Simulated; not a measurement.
# TaSe2 under changes of volume

One of the cells (23.469 Å³/atom); the others are scaled copies at fixed shape and fractional positions:

```
Ta Se
1.0
     3.50985    0.00000    0.00000
    -1.75492    3.03962    0.00000
     0.00000    0.00000    6.59960
Ta Se
1 2
Direct
  0.00000 0.00000 0.00000
  0.33333 0.66667 0.24661
  0.66667 0.33333 0.75339
```

The cell is a database's computed one.

- Program: an electronic-structure code
- Functional: PBEsol
- Potentials or basis: all-electron LAPW, scalar-relativistic
- Basis error allowed: 0.002 eV/atom
- k mesh: 9 × 9 × 4
- Occupations: fermi-dirac, width 0.05 eV
- Spin: no spin polarisation

| volume (Å³/atom) | energy over the lowest point (meV/atom) | pressure (GPa) | largest force (eV/Å) |
| --- | --- | --- | --- |
| 22.061 | ? | ? | ? |
| 22.531 | 1.60 | 1.7 | 0.646 |
| 23.000 | 0.00 | -0.5 | 0.324 |
| 23.469 | 4.67 | -2.6 | 0.026 |
| 23.939 | 14.95 | -4.4 | 0.251 |
| 24.408 | 30.35 | -6.0 | 0.507 |
| 24.878 | 50.30 | -7.5 | 0.744 |

Problem. What does the run at 22.061 Å³/atom give?

Solution. Energy over the lowest point 10.14 meV/atom; pressure 4.2 GPa; largest force 0.994 eV/Å.

Worked out: A Birch-Murnaghan fit of order 3 (a polynomial in V^(-2/3)) to the other rows has its minimum at 22.88 Å³/atom with B0 = V·E''(V) = 107 GPa and B' = 4.2 at fixed shape and positions, which overstates the stiffness. It gives 10.18 meV/atom at 22.061 Å³/atom, against the run's 10.14, and -dE/dV = 4.2 GPa, against 4.2.

Energies are extrapolated to zero smearing.

Caveats: this functional lacks dispersion, which binds the layers, so the pressure and a relaxed spacing across them are unreliable.

The runs don't all hold the same shells in valence.

Timing: 7 timed runs behind this (PBEsol single point; inputs of 3 atoms) took 20 to 23 s of wall time each (median 22 s), on 2 threads of Arm Neoverse V1. Launch command: `dft run input.yaml --threads 2 --pin off --max-ram 6144MiB --backend cpu --events-out ev --progress --plain --runs-dir out`. The hosts were shared with other jobs. The program was a development build.
